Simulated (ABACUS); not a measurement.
## NiPt in ABACUS: the effect of functional

Crystal: NiPt.

```
CELL_PARAMETERS angstrom
2.69175 0.00000 0.00000
0.00000 2.69175 0.00000
0.00000 0.00000 3.55430
ATOMIC_POSITIONS crystal
Pt 0.00000 0.00000 0.00000
Ni 0.50000 0.50000 0.50000
```

The cell comes from a database or a generator and needn't be the stable form of this composition.

The cell isn't the ideal one: volume scaled by 0.98.

Alike in all runs:

```yaml
Program: ABACUS 3.10.1
Task: equation of state
Potentials_or_basis: SG15 ONCV 1.2 PBE
Cutoff: 1333 eV
Density_cutoff: 5333 eV
Basis: plane waves
k_mesh: 7 × 7 × 6
Occupations: fermi-dirac, width 0.05 eV
Spin: collinear spin, ferromagnetic start
Starting_moments: "[0.0, 1.0] μB"
```

```csv
functional,pressure (GPa),moment (μB)
LDA,-8.4,0.80
PBEsol,-0.1,0.97
SCAN,1.9,1.41
TPSS,?,?
```

Question: What does the run with functional TPSS give?

Answer: Pressure 5.4 GPa; moment 1.02 μB.

Caveats: the potentials were made for another functional, which shifts forces and pressure.

Timing: 4 timed runs behind this (inputs of 2 atoms) needed 29 s to 2.3 min of wall time each, on 4 MPI ranks of Intel Xeon 6975P-C (Granite Rapids). Among them: LDA equation of state, 29 s; SCAN equation of state, 2.3 min. Each time covers all that its run computed. The hosts were shared, so the times are rough.
